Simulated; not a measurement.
AlPd: enthalpy against pressure

AlPd, Pm-3m, a = 3.043 Å. The structure is a Materials Project entry; whether it is the stable form wasn't checked. The program: PBEsol, PAW, 420 eV, Γ-centred 14×14×14 mesh on 2 atoms, Gaussian smearing 0.10 eV; no spin polarisation. Cell and atoms are relaxed at each pressure, and no other structure is tried, so the rows at high pressure may lie past a change of phase. y is the enthalpy over the state at zero pressure; there V0 = 14.083 Å³/atom. The pressures are the targets, met within 0.06 GPa.

| P (GPa) | y (eV/atom) |
| --- | --- |
| -2.0 | -0.1769 |
| 0.0 | 0.0000 |
| 2.0 | 0.1748 |
| 5.0 | 0.4334 |
| 10.0 | 0.8557 |
| 20.0 | ? |
| 40.0 | 3.2173 |

Problem. Fit y = c1 P + c2 P² + c3 P³ to the other rows, say what c1 and c2 mean, and predict the missing value.

Solution. Least squares on the rows shown. y = 0.087903 P − 0.00024926 P² + 1.5621×10⁻⁶ P³. Since dH/dP = V, c1 is V0: 0.087903 eV/GPa × 160.2 = 14.082 Å³ against 14.083; c2 = −V0/(2B0) gives B0 = 176 GPa, where a Birch–Murnaghan fit to the volumes of the same runs (not shown) gives 171 GPa. At P = 20.0 the fit asked for gives 1.6709 eV/atom. The run gave 1.6723 eV/atom, so the fit is 0.0014 eV/atom too low, 0.041 % of the span of the series, against an rms of 0.00006 eV/atom on the fitted rows. With a term in P⁴ added, a fit to the same known rows predicts 1.6730 eV/atom, a smaller miss on the other side.

Cost: 7 of the runs behind this (inputs of 2 atoms) needed 6.8 to 11 s of wall time each (median 8.4 s), on one thread (processor not recorded). Among them: PBEsol cell relaxation, 11 s. The program was a development build.
